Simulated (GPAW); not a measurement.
# In2Au (Fm-3m) in GPAW: single point with PBE

Aim: the single point of In2Au with PBE.

Everything below comes from runs of GPAW 26.7.0. Logs are shortened: lines on timing, memory, paths and dates and some standing lists are left out, and cuts for length are marked. The log counts tension as positive stress, the text compression.

### Step 1. The crystal as given

It takes space group Fm-3m (No. 225, cubic). Conventional cell: a = 6.502 Å, b = 6.502 Å, c = 6.502 Å, α = 90.00°, β = 90.00°, γ = 90.00°. Around Au (site symmetry m-3m) lie 8 In at 2.82 Å. In (site symmetry -43m) is surrounded by 4 Au at 2.82 Å.

### Step 2. Single point, PBE

run.py reads:

```python
from ase import Atoms
from ase.dft.bandgap import bandgap
from ase.io import write
from ase.units import Bohr, GPa
from gpaw import GPAW, PW
from gpaw.elf import elf_from_dft_calculation

atoms = Atoms(['Au', 'In', 'In'],
              cell=[[0.0, 3.251, 3.251],
                    [3.251, 0.0, 3.251],
                    [3.251, 3.251, 0.0]],
              scaled_positions=[[0.0, 0.0, 0.0],
                                [0.75, 0.75, 0.75],
                                [0.25, 0.25, 0.25]],
              pbc=True)

calc = GPAW(mode=PW(600),
            xc='PBE',
            kpts={'size': (7, 7, 7), 'gamma': True},
            occupations={'name': 'methfessel-paxton', 'order': 0, 'width': 0.024},
            nbands=32,
            convergence={'density': 1e-05, 'energy': 1e-05},
            maxiter=150,
            txt='gpaw.txt')
atoms.calc = calc
energy = atoms.get_potential_energy()
forces = atoms.get_forces()
stress = atoms.get_stress()
calc.write('gs.gpw')
write('result.traj', atoms)
print(f'Energy: {energy:.6f} eV')
print('Forces (eV/A):')
print(forces.round(4))
print('Stress (GPa):', (stress / GPa).round(3))
print('Fermi level:', round(calc.get_fermi_level(), 4), 'eV')
print(f'Gap: {bandgap(calc)[0]:.4f} eV, direct: {bandgap(calc, direct=True)[0]:.4f} eV')

# fields on the real-space grid
write('density.cube', atoms, data=calc.get_pseudo_density() * Bohr**3)
write('potential.cube', atoms, data=calc.get_electrostatic_potential())
write('elf.cube', atoms, data=elf_from_dft_calculation(calc).data)
```

Potentials or basis: GPAW PAW data sets (gpaw-data 1.2.1), pw.

Launch:

```console
OMP_NUM_THREADS=1 python run.py
```

gpaw.txt:

```text
__  _  _
 | _ |_)|_||  |
 |__||  | ||/\| - 26.7.0

Input parameters:
  mode=PW(ecut=600.0),
  convergence={'density': 1e-05, 'energy': 1e-05},
  kpts=MonkhorstPack(size=(7, 7, 7), gamma=True),
  maxiter=150,
  nbands=32,
  occupations=Occupations(name='methfessel-paxton', order=0, width=0.024),
  xc=XC(name='PBE')

Diagonalizing LCAO Hamiltonian
Converting LCAO to pw mode

                      In

            In

       Au

Atoms  # Å, Bohr magnetons
|   | symbol |        x |        y |        z |    initial magnetic moments |
|---|--------|----------|----------|----------|-----------------------------|
| 0 |     Au | 0.000000 | 0.000000 | 0.000000 | ( 0.0000,  0.0000,  0.0000) |
| 1 |     In | 4.876500 | 4.876500 | 4.876500 | ( 0.0000,  0.0000,  0.0000) |
| 2 |     In | 1.625500 | 1.625500 | 1.625500 | ( 0.0000,  0.0000,  0.0000) |

Unit cell  # Å
| periodic |        x |        y |        z |  lengths |    angles |
|----------|----------|----------|----------|----------|-----------|
|      yes | 0.000000 | 3.251000 | 3.251000 | 4.597608 | 60.000000 |
|      yes | 3.251000 | 0.000000 | 3.251000 | 4.597608 | 60.000000 |
|      yes | 3.251000 | 3.251000 | 0.000000 | 4.597608 | 60.000000 |

Number of symmetries: 48
Symmetry operations  # r_c * U_cc + t_c -> r_c
|    | kind |            matrix            |
|----|------|------------------------------|
|  0 |  σ   |  1, 0, 0,  1, 0,-1,  1,-1, 0 |
|  1 |  C2  |  1, 0, 0,  1,-1, 0,  1, 0,-1 |
|  2 |  E   |  1, 0, 0,  0, 1, 0,  0, 0, 1 |
|  3 |  σ   |  1, 0, 0,  0, 0, 1,  0, 1, 0 |
|  4 |  C4  |  1, 0,-1,  1, 0, 0,  1,-1, 0 |
|  5 |  S6  |  1, 0,-1,  1,-1, 0,  1, 0, 0 |
|  6 |  σ   |  1, 0,-1,  0, 1,-1,  0, 0,-1 |
|  7 |  C3  |  1, 0,-1,  0, 0,-1,  0, 1,-1 |
|  8 |  S6  |  1,-1, 0,  1, 0, 0,  1, 0,-1 |
|  9 |  C4  |  1,-1, 0,  1, 0,-1,  1, 0, 0 |
| 10 |  C3  |  1,-1, 0,  0,-1, 1,  0,-1, 0 |
| 11 |  σ   |  1,-1, 0,  0,-1, 0,  0,-1, 1 |
| 12 |  σ   |  0, 1, 0,  1, 0, 0,  0, 0, 1 |
| 13 |  C4  |  0, 1, 0,  0, 1,-1, -1, 1, 0 |
| 14 |  C3  |  0, 1, 0,  0, 0, 1,  1, 0, 0 |
| 15 |  S6  |  0, 1, 0, -1, 1, 0,  0, 1,-1 |
| 16 |  C2  |  0, 1,-1,  1, 0,-1,  0, 0,-1 |
| 17 |  σ   |  0, 1,-1,  0, 1, 0, -1, 1, 0 |
| 18 |  S4  |  0, 1,-1,  0, 0,-1,  1, 0,-1 |
| 19 |  C4  |  0, 1,-1, -1, 1, 0,  0, 1, 0 |
| 20 |  C3  |  0, 0, 1,  1, 0, 0,  0, 1, 0 |
| 21 |  σ   |  0, 0, 1,  0, 1, 0,  1, 0, 0 |
| 22 |  S6  |  0, 0, 1,  0,-1, 1, -1, 0, 1 |
| 23 |  C4  |  0, 0, 1, -1, 0, 1,  0,-1, 1 |
| 24 |  S4  |  0, 0,-1,  1, 0,-1,  0, 1,-1 |
| 25 |  C3  |  0, 0,-1,  0, 1,-1,  1, 0,-1 |
| 26 |  C2  |  0, 0,-1,  0,-1, 0, -1, 0, 0 |
| 27 |  S6  |  0, 0,-1, -1, 0, 0,  0,-1, 0 |
| 28 |  S4  |  0,-1, 1,  1,-1, 0,  0,-1, 0 |
| 29 |  C4  |  0,-1, 1,  0, 0, 1, -1, 0, 1 |
| 30 |  C2  |  0,-1, 1,  0,-1, 0,  1,-1, 0 |
| 31 |  σ   |  0,-1, 1, -1, 0, 1,  0, 0, 1 |
| 32 |  C3  |  0,-1, 0,  1,-1, 0,  0,-1, 1 |
| 33 |  S6  |  0,-1, 0,  0, 0,-1, -1, 0, 0 |
| 34 |  S4  |  0,-1, 0,  0,-1, 1,  1,-1, 0 |
| 35 |  C2  |  0,-1, 0, -1, 0, 0,  0, 0,-1 |
| 36 |  C2  | -1, 1, 0,  0, 1, 0,  0, 1,-1 |
| 37 |  S6  | -1, 1, 0,  0, 1,-1,  0, 1, 0 |
| 38 |  S4  | -1, 1, 0, -1, 0, 1, -1, 0, 0 |
| 39 |  C3  | -1, 1, 0, -1, 0, 0, -1, 0, 1 |
| 40 |  S6  | -1, 0, 1,  0, 0, 1,  0,-1, 1 |
| 41 |  C2  | -1, 0, 1,  0,-1, 1,  0, 0, 1 |
| 42 |  C3  | -1, 0, 1, -1, 1, 0, -1, 0, 0 |
[... 70 lines left out ...]
    |   6p |  0.000 |      -0.775 |    1.323 |
    |   5d | 10.000 |      -6.891 |    1.323 |
    |    s |        |      21.484 |    1.323 |
    |    p |        |      26.436 |    1.323 |
    |    d |        |      20.321 |    1.323 |

    Using partial waves for Au as LCAO basis

  In:
    name:    Indium
    Z:       49.0
    valence: 13
    core:    36
    charge:  0.0  # [|e|]
    compensation charges:
      type: gauss
      rc: 0.36  # [Å]
      lmax: 2
    cutoffs:
      filter: 2.09  # [Å]
      core: 2.48  # [Å]
    projectors
    | kind |    occ | energy [eV] | rcut [Å] |
    |------|--------|-------------|----------|
    |   5s |  2.000 |      -8.203 |    1.185 |
    |   5p |  1.000 |      -2.521 |    1.244 |
    |   4d | 10.000 |     -18.629 |    1.148 |
    |    s |        |      19.008 |    1.185 |
    |    p |        |      24.691 |    1.244 |
    |    d |        |       8.583 |    1.148 |

    Using partial waves for In as LCAO basis

Reference energy: -836549.110430  # eV

eigensolver:
  PPCG
  Converge bands: occupied
  niter=2

density mixing:
  MSR1-Mixer
  Pratt-step length: 0.05
  Maximum mixing coefficient: 0.75
  Old densities: 10
  SVD Regularization: 0.005
  Good broyden scale: 1.0
  Trust region scale: 1.0
  Backstep threshold: 4.0
  History deletion threshold: 6.0
  Fourier metric: weight=20.0, sigma=0.015

occupation numbers:
  Methfessel-Paxton:
    width: 0.0240  # eV
    order: 0

poisson solver:
  ecut: 4800.0  # eV

xc functional:
  name: PBE with 2 nearest neighbor stencil

convergence criteria:
- Maximum integral of absolute [dens]ity change: 1e-05 electrons / valence electron
- Maximum [total energy] change in last 3 cyles: 1e-05 eV / valence electron
- Maximum integral of absolute [eigenst]ate change: 4e-08 eV^2 / valence electron
maximum number of iterations: 150

SCF iterations
|iter     | |      energy | eigst |  dens |
|---------|-|-------------|-------|-------|
|iter:   1| |  -10.222577 | -0.06 |       |
|iter:   2| |   -9.985653 | -2.10 | -1.19 |
|iter:   3| |   -9.416563 | -1.89 | -1.24 |
|iter:   4| |   -9.397985 | -3.15 | -1.71 |
|iter:   5| |   -9.393496 | -3.63 | -2.02 |
|iter:   6| |   -9.393566 | -5.11 | -2.80 |
|iter:   7| |   -9.393587c| -5.66 | -3.29 |
|iter:   8| |   -9.393587c| -7.74c| -4.55 |
|iter:   9| |   -9.393587c| -7.51c| -4.72 |
|iter:  10| |   -9.393587c| -8.31c| -5.51c|

Converged in 10 steps
Energy contributions relative to reference atoms: (reference = -836549.110430)

Energy contributions:
  Kinetic:          15.661603
  Coulomb:         -14.544580
  Zero:              0.488104
  External:          0.000000
  Xc:              -10.998407
  Entropy:          -0.000615
  Spinorbit:         0.000000
  ----------------------------
  Free energy:      -9.393895
  Extrapolated:     -9.393587

dipole moment: (-22.671337, -22.671337, -22.671337)  # |e|*Ang

Fermi level: 7.912
Eigenvalues  # (at kpt = [0.000, 0.000, 0.000])
| band index |      eig [eV] | occ [0-2] |
|------------|---------------|-----------|
|          0 |        -6.995 |     2.000 |
|        ... |               |           |
|          8 |        -6.353 |     2.000 |
|          9 |        -6.353 |     2.000 |
|         10 |        -2.149 |     2.000 |
|         11 |         2.183 |     2.000 |
|         12 |         2.183 |     2.000 |
|         13 |         2.183 |     2.000 |
[... 8 lines left out ...]
|         22 |        11.614 |     0.000 |
|         23 |        12.110 |     0.000 |
|        ... |               |           |
|         31 |        25.443 |     0.000 |

No gap
No difference between direct/indirect transitions

Forces  # eV/Ang
|        x |        y |        z |
|----------|----------|----------|
|  0.00000 |  0.00000 |  0.00000 |  # Au   0
| -0.00000 |  0.00000 |  0.00000 |  # In   1
|  0.00000 | -0.00000 | -0.00000 |  # In   2

Stress tensor  # eV/Ang^3
|         x |         y |         z |
|-----------|-----------|-----------|
| -0.032389 | -0.000000 | -0.000000 |
| -0.000000 | -0.032389 |  0.000000 |
| -0.000000 |  0.000000 | -0.032389 |

# Writing to gs.gpw (mode='')
```

Run time: 33 s. Hardware: 1 thread of Arm Neoverse V1, shared host; peak memory 0.21 GiB.

Results:

- Free energy: -9.3939 eV
- Pressure: 5.2 GPa
- Band gap on the k mesh: none (metal or under the smearing width)

Levels at points of the mesh, in eV from the Fermi level:
```tsv
k point	band 16	band 17	band 18	band 19	band 20	band 21
(0.00, 0.00, 0.00)	-4.88	0.33	3.02	3.02	3.02	3.70
```

Caveat: with these Cu and Au data sets, volumes or pressures lay over 1.5 % or 2 GPa off other programs in two to four cells of ten.
